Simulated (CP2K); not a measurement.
Crystal: PbO (Litharge).

```xyz
4
Lattice="3.9900 0.0000 0.0000 0.0000 3.9900 0.0000 0.0000 0.0000 5.0100" Properties=species:S:1:pos:R:3 pbc="T T T"
Pb    1.9950    0.0000    3.8076
Pb    0.0000    1.9950    1.2024
O     1.9950    1.9950    0.0000
O     0.0000    0.0000    0.0000
```

```yaml
Program: CP2K 2026.2
Task: relaxation of cell and atoms
Functional: LDA
Potentials_or_basis: GTH_POTENTIALS Pb GTH-PADE-q4, O GTH-PADE-q6; TZVP-MOLOPT-PBE-GTH basis
Density_cutoff: 8163 eV
k_mesh: 5 × 5 × 4
Occupations: fermi-dirac, width 0.1 eV
Spin: no spin polarisation
```

At the start: pressure -4.8 GPa; volume 19.94 Å³/atom.

Problem. Where does the relaxation end?

Solution. Over 18 steps the energy falls by 19.1 meV/atom and the volume is 18.83 Å³/atom (-5.6 %); space group P4/nmm (No. 129, to 0.05 Å).

The path:
```csv
step,energy change (eV),largest force (eV/Å),volume (Å³)
1,0.0000,0.8908,79.76
2,-0.0234,0.7039,79.44
3,-0.0672,0.1606,77.98
4,-0.0680,0.0959,78.01
5,-0.0694,0.0243,77.90
6,-0.0719,0.0667,77.44
7,-0.0738,0.0809,76.85
8,-0.0745,0.0297,76.49
9,-0.0746,0.0015,76.44
10,-0.0746,0.0095,76.44
11,-0.0747,0.0257,76.44
12,-0.0748,0.0465,76.39
13,-0.0752,0.0731,76.24
14,-0.0757,0.0890,75.91
15,-0.0763,0.0699,75.48
16,-0.0765,0.0263,75.29
17,-0.0766,0.0010,75.31
18,-0.0766,0.0010,75.31
```

Final structure:
```yaml
crystal:
  lattice:
    - [3.93080, 0.00000, 0.00000]
    - [0.00000, 3.93080, 0.00000]
    - [0.00000, 0.00000, 4.87411]
  atoms:
    - { symbol: Pb, position: [0.50000, 0.00000, 0.76154] }
    - { symbol: Pb, position: [0.00000, 0.50000, 0.23846] }
    - { symbol: O, position: [0.50000, 0.50000, 0.00000] }
    - { symbol: O, position: [0.00000, 0.00000, 0.00000] }
```

Caveat: the basis of atomic orbitals isn't converged, which shifts pressures, moduli and gaps.

Cost: the LDA cell relaxation behind this (4 atoms in its input) needed 81 s of wall time on 2 MPI ranks of Intel Xeon 6975P-C (Granite Rapids). Command: `OMP_NUM_THREADS=1 mpirun -n 2 cp2k.psmp -i pbo_vcrelax.inp -o pbo_vcrelax.out`. The host was shared with other jobs, which can slow a run.
